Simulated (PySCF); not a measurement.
# PbI2 (P-3m1) in PySCF: density of states with PBEsol

Aim: the density of states of PbI2 with PBEsol.

Program: PySCF 2.14.0. These are calculated values, not measurements. Logs are shortened: lines on timing, memory, paths and dates and some standing lists are left out, and cuts for length are marked.

## Step 1: The structure

It takes space group P-3m1 (No. 164, trigonal). Conventional cell: a = 4.555 Å, b = 4.555 Å, c = 6.977 Å, α = 90.00°, β = 90.00°, γ = 120.00°. Pb (site symmetry -3m) has 6 I at 3.21 Å as nearest neighbours. I (site symmetry 3m) is surrounded by 3 Pb at 3.21 Å.

## Step 2: Density of states, PBEsol

Contents of run.py:

```python
import json
import numpy as np
from pyscf.pbc import gto, scf, dft, df

cell = gto.Cell()
cell.a = '''
  4.5550000000    0.0000000000    0.0000000000
 -2.2775000000    3.9447457142    0.0000000000
  0.0000000000    0.0000000000    6.9770000000'''
cell.atom = '''
Pb   0.0000000000    0.0000000000    0.0000000000
I    2.2775000002    1.3149152379    5.1280950000
I   -0.0000000002    2.6298304763    1.8489050000'''
cell.unit = 'A'
cell.basis = {'I': 'DZVP-MOLOPT-SR-GTH-q7', 'Pb': 'DZVP-MOLOPT-SR-GTH-q4'}
cell.pseudo = {'I': 'GTH-PBE-q7', 'Pb': 'GTH-PBE-q4'}
cell.ke_cutoff = 58  # hartree
cell.exp_to_discard = 0.02
cell.precision = 1e-08
cell.space_group_symmetry = True
cell.symmorphic = False
cell.max_memory = 2940  # MB
cell.verbose = 4
cell.build()

res = {}
kpts = cell.make_kpts([7, 7, 4], space_group_symmetry=True, time_reversal_symmetry=True)
cell.space_group_symmetry = False  # the mesh holds the operations; no search on the supercells of the integral code
mf = dft.KRKS(cell, kpts, xc='pbesol')
mf = mf.multigrid_numint()
mf = mf.smearing(sigma=0.00183747, method='fermi')  # hartree
mf.conv_tol = 1e-07
mf.max_cycle = 60

mf.kernel()
res.update(converged=bool(mf.converged), e_tot=mf.e_tot, nelec=cell.nelectron, nao=cell.nao, mesh=list(map(int, cell.mesh)), a=cell.lattice_vectors().tolist(), coords=cell.atom_coords().tolist(),
           mo_energy=[np.real(x).tolist() for x in mf.mo_energy], mo_occ=[np.real(x).tolist() for x in mf.mo_occ])
res.update(e_free=mf.e_free, e_zero=mf.e_zero)
res.update(kpts=kpts.kpts_scaled_ibz.tolist(), weights=kpts.weights_ibz.tolist())
res['parts'] = {k: float(np.real(v)) for k, v in mf.scf_summary.items() if np.isscalar(v)}
json.dump(res, open('results.json', 'w'))
if not mf.converged:
    raise SystemExit('SCF not converged')

print('levels (eV)')
for i, kp in enumerate(res['kpts'][:40]):
    print('k %7.4f %7.4f %7.4f  ' % tuple(kp), ' '.join('%.3f' % (x * 27.211386) for x in res['mo_energy'][i][:14]))

mf = mf.to_khf()  # unfold to the whole mesh
kpts = mf.kpts
# Mulliken populations
dm, s = np.asarray(mf.make_rdm1()), np.asarray(mf.get_ovlp())
sites = cell.aoslice_by_atom()[:, 2:]
tot = np.einsum('kij,kji->i', dm, s).real / len(kpts)
res['mulliken'] = [cell.atom_charge(i) - tot[a0:a1].sum() for i, (a0, a1) in enumerate(sites)]
print('Mulliken charges', np.round(res['mulliken'], 5))

# density of states, Gaussians of 0.15 eV
e = np.asarray(mf.mo_energy).real.reshape(1, -1) * 27.211386
ef = mf.get_fermi()
ef = np.max(ef) * 27.211386
x = np.arange(-15, 10.01, 0.1) + round(ef, 1)
dos = np.exp(-((x[:, None, None] - e) / 0.15) ** 2 / 2).sum(-1).T / (0.15 * np.sqrt(2 * np.pi) * len(kpts)) * 2
res.update(dos_e=x.tolist(), dos=dos.tolist())
for a, b in zip(x[::5], dos.T[::5]):
    print('%8.2f' % a, ' '.join('%9.4f' % y for y in b))

# density on a uniform mesh
grids = dft.gen_grid.UniformGrids(cell)
grids.mesh = [25, 25, 37]
grids.build()
ni = dft.numint.KNumInt()
rho = [ni.get_rho(cell, x, grids, kpts) for x in [dm]]
np.save('rho.npy', np.reshape(rho, (-1, *grids.mesh)))
res['done'] = True
json.dump(res, open('results.json', 'w'))
```

Potentials or basis: DZVP-MOLOPT-SR/GTH-PBE (potentials made for PBE).

The run is started by

```bash
OMP_NUM_THREADS=2 python -u run.py > log
```

The log of the run:

```text
Discarded 0 diffused primitive functions, 0 contracted functions

PySCF version 2.14.0

[INPUT] verbose = 4
[INPUT] num. atoms = 3
[INPUT] num. electrons = 18
[INPUT] charge = 0
[INPUT] spin (= nelec alpha-beta = 2S) = 0
[INPUT] symmetry False subgroup None
[INPUT] Mole.unit = A
[INPUT] Symbol           X                Y                Z      unit          X                Y                Z       unit  Magmom
[INPUT]  1 Pb     0.000000000000   0.000000000000   0.000000000000 AA    0.000000000000   0.000000000000   0.000000000000 Bohr   0.0
[INPUT]  2 I      2.277500000200   1.314915237900   5.128095000000 AA    4.303851249075   2.484829676648   9.690695090751 Bohr   0.0
[INPUT]  3 I     -0.000000000200   2.629830476300   1.848905000000 AA   -0.000000000378   4.969659354241   3.493924080339 Bohr   0.0

nuclear repulsion = -23.9447349229844
number of shells = 9
number of NR pGTOs = 135
number of NR cGTOs = 39
basis = {'I': 'DZVP-MOLOPT-SR-GTH-q7', 'Pb': 'DZVP-MOLOPT-SR-GTH-q4'}
ecp = {}
lattice vectors  a1 [8.607702497, 0.000000000, 0.000000000]
                 a2 [-4.303851249, 7.454489031, 0.000000000]
                 a3 [0.000000000, 0.000000000, 13.184619171]
dimension = 3
low_dim_ft_type = None
Cell volume = 846.005
exp_to_discard = 0.02
rcut = 29.603194992174124 (nimgs = [4 4 3])
precision = 1e-08
pseudo = {'I': 'GTH-PBE-q7', 'Pb': 'GTH-PBE-q4'}
ke_cutoff = 58
    = [31 31 47] mesh (45167 PWs)
[Cell] Point group symbol:  -3m
time reversal: False
k-points in IBZ                         weights
  0:  0.000000,  0.000000,  0.000000    0/196
  1:  0.000000,  0.000000,  0.500000    0/196
  2:  0.000000,  0.000000,  0.750000    1/196
  3:  0.571429,  0.428571,  0.000000    6/196
  4:  0.571429,  0.428571,  0.250000    6/196
  5:  0.571429,  0.428571,  0.500000    6/196
[... 20 lines left out ...]
 26:  0.857143,  0.857143,  0.500000    6/196
 27:  0.857143,  0.857143,  0.750000    12/196

******** <class 'pyscf.pbc.scf.smearing.SmearingKsymAdaptedKRKS'> ********
method = SmearingKsymAdaptedKRKS
initial guess = minao
damping factor = 0
level_shift factor = 0
DIIS = <class 'pyscf.scf.diis.CDIIS'>
diis_start_cycle = 1
diis_space = 8
diis_damp = 0
SCF conv_tol = 1e-07
SCF conv_tol_grad = None
SCF max_cycles = 60
direct_scf = True
direct_scf_tol = 1e-13

******** PBC SCF flags ********
N kpts (BZ) = 196
N kpts (IBZ) = 28
Exchange divergence treatment (exxdiv) = ewald
    madelung (= occupied orbital energy shift) = 0.052011873507418954
    Total energy shift due to Ewald probe charge = -1/2 * Nelec*madelung = -0.468106861567
DF object = <pyscf.pbc.df.fft.FFTDF object>
XC functionals = pbesol
small_rho_cutoff = 0
Uniform grid, mesh = [31 31 47]
Set gradient conv threshold to 0.000316228
nelec by numeric integration = 17.999999999998646
init E= -26.3773278222743
    sigma = 0.00183747  Optimized mu = 0.152200264271  entropy = 2.10826126945e-11
nelec by numeric integration = 17.99999999984278
    Total E(T) = -26.4880848996931  Free energy = -26.4880848996932  E0 = -26.4880848996932
cycle= 1 E= -26.4880848996931  delta_E= -0.111  |g|=  1.2  |ddm|= 11.6
    sigma = 0.00183747  Optimized mu = 0.128033901987  entropy = 1.25350431653e-06
nelec by numeric integration = 17.99999999957839
    Total E(T) = -26.3512677688645  Free energy = -26.3512677711677  E0 = -26.3512677700161
cycle= 2 E= -26.3512677688645  delta_E= 0.137  |g|= 2.87  |ddm|= 7.95
    sigma = 0.00183747  Optimized mu = 0.136021402817  entropy = 1.09804040764e-09
nelec by numeric integration = 17.99999999974918
    Total E(T) = -26.5159187484644  Free energy = -26.5159187484664  E0 = -26.5159187484654
cycle= 3 E= -26.5159187484644  delta_E= -0.165  |g|= 0.0932  |ddm|= 5.25
    sigma = 0.00183747  Optimized mu = 0.13692203789  entropy = 6.18304342981e-10
nelec by numeric integration = 17.999999999758096
    Total E(T) = -26.5161137938515  Free energy = -26.5161137938527  E0 = -26.5161137938521
cycle= 4 E= -26.5161137938515  delta_E= -0.000195  |g|= 0.0159  |ddm|= 0.305
    sigma = 0.00183747  Optimized mu = 0.137052409304  entropy = 7.00975379055e-10
nelec by numeric integration = 17.99999999975585
    Total E(T) = -26.5161236979263  Free energy = -26.5161236979276  E0 = -26.516123697927
cycle= 5 E= -26.5161236979263  delta_E= -9.9e-06  |g|= 0.00209  |ddm|= 0.0621
    sigma = 0.00183747  Optimized mu = 0.136976721564  entropy = 6.94312150984e-10
nelec by numeric integration = 17.99999999975612
    Total E(T) = -26.5161238768942  Free energy = -26.5161238768955  E0 = -26.5161238768949
cycle= 6 E= -26.5161238768942  delta_E= -1.79e-07  |g|= 0.0002  |ddm|= 0.0087
    sigma = 0.00183747  Optimized mu = 0.136976482408  entropy = 6.94026690495e-10
nelec by numeric integration = 17.99999999975613
    Total E(T) = -26.5161238777131  Free energy = -26.5161238777144  E0 = -26.5161238777137
cycle= 7 E= -26.5161238777131  delta_E= -8.19e-10  |g|= 3.06e-06  |ddm|= 0.000423
    sigma = 0.00183747  Optimized mu = 0.13697651096  entropy = 6.93994266608e-10
nelec by numeric integration = 17.999999999756138
    Total E(T) = -26.5161238777129  Free energy = -26.5161238777142  E0 = -26.5161238777135
Extra cycle  E= -26.5161238777129  delta_E= 2.06e-13  |g|= 5.09e-06  |ddm|= 1.98e-05
converged SCF energy = -26.5161238777129
levels (eV)
k  0.0000  0.0000  0.0000   -9.536 -8.766 -4.265 1.433 1.619 1.619 1.660 1.660 1.934 5.085 5.947 5.947 10.281 10.787
k  0.0000  0.0000  0.5000   -9.367 -9.001 -4.056 0.703 1.486 1.486 1.838 1.838 2.656 4.747 5.733 5.733 9.960 10.323
k  0.0000  0.0000  0.7500   -9.467 -8.868 -4.162 0.983 1.527 1.527 1.775 1.775 2.374 4.919 5.837 5.837 10.118 10.534
k  0.5714  0.4286  0.0000   -8.924 -8.680 -4.745 -0.402 0.172 0.529 1.131 1.828 2.245 5.438 6.284 7.274 7.940 11.367
k  0.5714  0.4286  0.2500   -8.881 -8.724 -4.743 -0.716 0.357 0.608 1.667 1.679 1.991 5.624 6.469 6.555 8.137 11.817
k  0.5714  0.4286  0.5000   -8.840 -8.763 -4.771 -0.778 0.740 0.853 1.254 1.464 1.941 5.929 6.404 6.753 8.488 11.575
[... 20 lines left out ...]
k  0.8571  0.8571  0.5000   -9.128 -8.871 -4.389 0.245 0.675 0.924 1.380 1.558 2.438 5.643 6.455 6.603 9.408 10.073
k  0.8571  0.8571  0.7500   -9.216 -8.765 -4.419 0.124 0.519 1.043 1.407 1.877 2.399 5.759 6.077 6.507 9.295 10.099
Mulliken charges [ 0.27235 -0.13618 -0.13618]
  -12.30    0.0000
  -11.80    0.0000
  -11.30    0.0000
  -10.80    0.0000
  -10.30    0.0000
   -9.80    0.0280
[... 43 lines left out ...]
   12.20    2.0085
   12.70    1.9226
```

Run time: 8.7 min. Hardware: 2 threads of Intel Xeon at 2.50GHz (Skylake/Cascade Lake), shared host; peak memory 2 GiB.

Results:

```yaml
Free_energy: -721.5405 eV
Band_gap_on_the_k_mesh: 2.09 eV, direct
Mulliken_charges: Pb +0.27; I -0.14 e
```

States per cell in windows of 0.5 eV (zero at the valence-band top; states under -8 eV left out):
```
from (eV)  total
     -8.0   0.35
     -7.5   1.30
     -7.0   0.34
     -6.5   0.00
     -6.0   0.00
     -5.5   0.00
     -5.0   0.00
     -4.5   0.00
     -4.0   0.06
     -3.5   0.83
     -3.0   1.41
     -2.5   1.92
     -2.0   1.75
     -1.5   2.42
     -1.0   2.16
     -0.5   1.36
      0.0   0.08
      0.5   0.00
      1.0   0.00
      1.5   0.00
      2.0   0.08
      2.5   0.59
      3.0   1.83
      3.5   2.10
      4.0   1.18
      4.5   0.23
      5.0   0.11
      5.5   0.50
      6.0   0.55
      6.5   0.47
      7.0   0.73
      7.5   0.82
```

Caveat: Mulliken charges move with the basis; spin-orbit coupling is left out, which as a rule narrows the gap of such compounds by several tenths of an eV; an odd mesh through Γ misses points on the zone boundary, where band edges often lie; the basis of atomic orbitals isn't converged, which shifts pressures, moduli and gaps.
